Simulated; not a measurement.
# GeAs: the cost of one run

Computed with an electronic-structure code (DFT PBEsol, scalar-relativistic, plane waves, PAW, unless a step's input says otherwise).

### Step 1. The starting structure

Symmetry: I4mm, No. 107, tetragonal system. The conventional cell has a = 3.715 Å, b = 3.715 Å, c = 5.832 Å, α = 90.00°, β = 90.00°, γ = 90.00°. Around Ge (site symmetry 4mm) lie 5 As at 2.41 to 2.67 Å. As (site symmetry 4mm) is surrounded by 5 Ge at 2.41 to 2.67 Å.

Coordinates:

```cif
data_structure
_symmetry_space_group_name_H-M 'I4mm'
_symmetry_Int_Tables_number 107
_cell_length_a 3.7150
_cell_length_b 3.7150
_cell_length_c 5.8320
_cell_angle_alpha 90.000
_cell_angle_beta 90.000
_cell_angle_gamma 90.000
_cell_volume 80.49
loop_
_atom_site_label
_atom_site_type_symbol
_atom_site_symmetry_multiplicity
_atom_site_Wyckoff_symbol
_atom_site_fract_x
_atom_site_fract_y
_atom_site_fract_z
_atom_site_occupancy
Ge1 Ge 2 a 0.00000 0.00000 0.00000 1
As1 As 2 a 0.50000 0.50000 0.08600 1
```

The cell is taken as given, not relaxed at this level.

### Step 2. Reference: the perfect supercell

File input.yaml:

```yaml
crystal:
  lattice:
    - [0.0, -7.43, 0.0]
    - [7.43, 0.0, 0.0]
    - [-3.715, 3.715, 5.832]
  atoms:
    - { symbol: Ge, position: [0.5, 0.0, 0.0] }
    - { symbol: Ge, position: [0.5, 0.5, 0.0] }
    - { symbol: Ge, position: [0.5, 0.0, 0.5] }
    - { symbol: Ge, position: [0.0, 0.0, 0.0] }
    - { symbol: Ge, position: [0.5, 0.5, 0.5] }
    - { symbol: Ge, position: [0.0, 0.5, 0.0] }
    - { symbol: Ge, position: [0.0, 0.0, 0.5] }
    - { symbol: Ge, position: [0.0, 0.5, 0.5] }
    - { symbol: As, position: [0.707, 0.207, 0.414] }
    - { symbol: As, position: [0.707, 0.707, 0.414] }
    - { symbol: As, position: [0.707, 0.207, 0.914] }
    - { symbol: As, position: [0.207, 0.207, 0.414] }
    - { symbol: As, position: [0.707, 0.707, 0.914] }
    - { symbol: As, position: [0.207, 0.707, 0.414] }
    - { symbol: As, position: [0.207, 0.207, 0.914] }
    - { symbol: As, position: [0.207, 0.707, 0.914] }
  symmetry: { detect: false }
basis:
  ecutwfc: 420
kpoints:
  mp_grid: { grid: [2, 2, 2], shift: [0.5, 0.5, 0.5] }
hamiltonian:
  xc: pbesol
scf:
  occupations: { method: gaussian, width: 0.1 }
output:
  forces: true
  stress: true
  eigenvalues: true
```

Launch:

```
$ dft run input.yaml --threads 4 --pin off --max-ram 5120MiB --backend cpu --events-out ev --progress --plain --runs-dir out
```

Q: Estimate wall time and peak memory on 4 threads of Arm Neoverse V1, shared host.

About 6.2 s, with a peak of 1.1 GiB.
